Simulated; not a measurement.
**Li2HfN2: the cell at several levels of theory**

One table from this session's results is given with a row withheld; the runs are named, their logs left out.

Program: an electronic-structure code. PAW datasets, plane waves, zero pressure. The values are computed, spin-unpolarised, and not measurements.

**The structure to begin with**

It is trigonal, P-3m1 (No. 164); a = 3.237 Å, c = 5.424 Å in the conventional setting, 9.84 Å³ an atom. Li has 4 N at 2.07–2.15 Å and 3 Li at 2.26 Å; Hf has 6 N at 2.22 Å; N has 4 Li at 2.07–2.15 Å and 3 Hf at 2.22 Å.

As a file:

Space group P-3m1 (No. 164). a = 3.237 Å, b = 3.237 Å, c = 5.424 Å, α = 90.00°, β = 90.00°, γ = 120.00°
```tsv
atom	site	symmetry	x	y	z
Li	2d	3m.	0.6667	0.3333	0.3828
Hf	1a	-3m.	0.0000	0.0000	0.0000
N	2d	3m.	0.6667	0.3333	0.7794
```

Set-up of the first run:

File input.yaml:

```yaml
crystal:
  lattice:
    - [3.2371209533, 0.0, 0.0]
    - [-1.6185604767, 2.8034289807, 0.0]
    - [0.0, 0.0, 5.42359518]
  atoms:
    - { symbol: Li, position: [0.66666667, 0.33333333, 0.38278857] }
    - { symbol: Li, position: [0.33333333, 0.66666667, 0.61721143] }
    - { symbol: Hf, position: [0.0, 0.0, 0.0] }
    - { symbol: "N", position: [0.66666667, 0.33333333, 0.77938486] }
    - { symbol: "N", position: [0.33333333, 0.66666667, 0.22061514] }
kpoints:
  mp_grid: { grid: [12, 12, 4] }
hamiltonian:
  xc: pbe
scf:
  occupations: { method: fermi_dirac, width: 0.02 }
relax:
  f_tol: 0.005
  cell: {}
output:
  write_density: true
  write_potential: true
  elf: true
  volumetric_format: npy
```

Started as:

```sh
dft run input.yaml --threads 4 --pin off --max-ram 5529MiB --backend cpu --events-out ev --progress --plain --runs-dir out
```

Among the steps run: PBE: cell and atoms; Relaxing with r2SCAN; Relaxation with PBEsol; Relaxing with LDA.

One of the session's tables, all rows but one given; the rest of the session is left out.

| level | a (Å) | c (Å) | volume (Å³/atom) |
| --- | --- | --- | --- |
| PBE | 3.258 | 5.469 | 10.057 |
| r2SCAN | 3.244 | 5.423 | 9.883 |
| PBEsol | 3.228 | 5.420 | 9.781 |
| LDA | ? | ? | ? |

Q: Estimate the row for LDA from the others.

As computed: a (Å): 3.199; c (Å): 5.335; volume (Å³/atom): 9.455. In the column «a (Å)» it is the lowest.

What this shows: The first relaxation changed the volume by +2.2 % from the start. LDA gives the smallest cell and PBE the largest; they differ by 6.4 % in volume, a mean of 2.1 % in length.

Wall times with 5 atoms in the input: PBEsol relaxation, 5.7 s; PBE relaxation, 6.3 s; LDA relaxation, 6.4 s; r2SCAN relaxation, 8.2 s. They ran on 4 threads of Intel Xeon 6975P-C (Granite Rapids). The times give a sense of scale, and aren't a controlled comparison. The hosts were shared, and the program was a development build.
